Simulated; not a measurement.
## SiO2: how the ratio of density to wavefunction cutoff moves the results

Method: DFT PBE, scalar-relativistic, plane waves, PAW.

```xyz
9
Lattice="4.2574 -2.4585 0.0000 4.2574 2.4585 0.0000 0.0000 0.0000 5.4070" Properties=species:S:1:pos:R:3 pbc="T T T"
Si    2.0014   -1.1557    0.9013
Si    4.2574   -0.1473    2.7035
Si    2.2560    1.3028    4.5057
O     3.6324    0.7843    3.8644
O     5.3954   -1.0815    3.3486
O     3.1194   -1.0815    2.0584
O     1.7621    0.2997    0.2666
O     4.8824    0.7843    1.5426
O     6.7526    0.2997    5.1404
```

The plane-wave cutoff is 420 eV. The Γ-centred k-mesh is 6×6×4 and the occupation rule is Gaussian smearing, 0.02 eV. The spin treatment is unpolarised. The valence charge of the PAW sets is Si 4, O 6.

The atoms are held and the ratio of density to wavefunction cutoff is swept. Energies are extrapolated to zero smearing and count from the reference run, 9. The cell isn't necessarily relaxed at this level. Pressure is positive in compression.

| ratio | ΔE (meV/atom) | P (GPa) | largest change of a force component (eV/Å) | gap on mesh (eV) |
| --- | --- | --- | --- | --- |
| 2 | -5.97 | 7.82 | 0.013 | 5.989 |
| 3 | 0.09 | 6.98 | 0.000 | 5.989 |
| 9 | 0.00 | 6.99 | 0.000 | 5.989 |

Cost: 3 runs of about 1.3 core-minutes in all, on Intel Xeon Processor @ 2.50GHz (Skylake/Cascade Lake) (shared hosts).